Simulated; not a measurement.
Runs of the program on YSi. The structure is orthorhombic, space group Cmcm (No. 63). The conventional cell has a = 4.287 Å, b = 10.568 Å, c = 3.834 Å, α = 90.00°, β = 90.00°, γ = 90.00°. Around Y (site symmetry m2m) lie 7 Si at 2.96 to 3.13 Å. Around Si (site symmetry m2m) lie 2 Si at 2.49 Å. The cell is a database's computed one.

```tsv
task	level	U	cell	k mesh	cutoff (eV)	hubbard projectors	double counting	points for each segment of the path	gap on the mesh (eV)	pressure (GPa)	relaxed volume (Å³/atom)	largest force (eV/Å)
relaxation of cell and atoms	BLYP+D3(BJ)	-	relaxed	7 × 7 × 7	420	-	-	-	none	0.0	20.82	-
density of states	r2SCAN	-	as given	7 × 7 × 7	500	-	-	-	none	(b)	-	0.04
relaxation of cell and atoms	PBEsol+U	Y d U = 8 eV	relaxed	7 × 7 × 7	420	ortho-atomic (the default)	fll (the default)	-	-	0.0	(a)	0.01
phonons	LDA	-	as given	6 × 6 × 6	420	-	-	-	none	-	-	-
band structure	PBEsol	-	as given	7 × 7 × 7	420	-	-	14	none	-2.7	-	0.07
```

Alike in all rows: potentials or basis built-in PAW; no spin polarisation; smearing fermi-dirac 0.05 eV.

Question: Estimate the missing entries.

Answer: (a) 26.44; (b) 0.1.

Caveats: the PAW data sets come from PBE, with cores solved anew for the run's functional, which leaves a small shift of forces and pressure; the plane-wave basis is chosen anew once the cell has moved, so the energies of steps on either side of that aren't comparable (some runs); pairwise dispersion overbinds metals, which lowers pressure and volume (some runs); the volume moved by over 15 % (some runs); the U is typed as a test and isn't derived for this compound (some runs).

A k mesh can miss the band edges, and the runs leave out spin-orbit coupling on Y.

A gap of «none» marks a metal or a gap under the smearing width.

Runs at the PBE level aren't shown here.

Cost: 5 timed runs behind this needed 8.2 to 50 s of wall time each (median 22 s), on 2 threads of Arm Neoverse V1. Of these: PBEsol band structure (4 atoms), 8.2 s; BLYP+D3(BJ) cell relaxation (4 atoms), 22 s; LDA phonon run, 31 s; PBEsol+U cell relaxation (4 atoms), 50 s. Launch command: `dft run input.yaml --threads 2 --pin off --max-ram 5120MiB --backend cpu --events-out ev --progress --plain --runs-dir out`. This isn't a like-for-like benchmark. The hosts were shared with other jobs. The program was a development build.
